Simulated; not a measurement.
## Formation energy of LaP5

Computed with an electronic-structure code (plane waves, PAW, 420 eV cutoff): PBE, scalar-relativistic, no spin polarisation, 6×4×6 k-mesh, Gaussian smearing of 0.05 eV; PAW files: the program's generated set soft_2.

The chain of runs began from a cell as deposited in COD, expanded in volume.

The structure is monoclinic, space group P2_1/m (No. 11). Conventional cell: a = 4.933 Å, b = 9.719 Å, c = 5.616 Å, α = 90.00°, β = 105.47°, γ = 90.00°. Around La (site symmetry m) lie 8 P at 3.01 to 3.14 Å. Around P (site symmetry m) lie 2 P at 2.23 Å. P (site symmetry 1) has 2 P at 2.19 to 2.23 Å as nearest neighbours. P (site symmetry 1) is surrounded by 3 P at 2.19 to 2.23 Å. (Neighbours are counted to 15 % beyond the shortest distance.)

The elements were computed in their standard states with the same datasets, cutoff and functional. Total energies depend on the potentials used, so only differences within one code and one set of settings carry meaning.

Energy of the relaxed cell (12 atoms, smearing extrapolated to zero): -20064.113 eV. Elements, in eV/atom: La -6250.096, P -755.674.

**Question.** What is the formation energy?

**Answer.** [-20064.113 − (2 × -6250.096 + 10 × -755.674)] / 12 = -0.60 eV/atom, or -58 kJ per mole of atoms.

The value is for 0 K, without zero-point energy. A negative value shows stability against the elements alone, not against other compounds or structures.

Scalar-relativistic only: spin–orbit splittings of the heavy atoms' levels are missing.

Timing: the PBE single point behind this (12 atoms in its input) took 68 s of wall time on 4 threads of Intel Xeon Platinum 8259CL (Skylake/Cascade Lake), with a peak memory of 2 GiB. The command was `dft run input.yaml --threads 4 --pin off --max-ram 8192MiB --backend cpu --events-out ev --progress --plain --runs-dir out`. The host was shared, so the time is rough. The program was a development build.
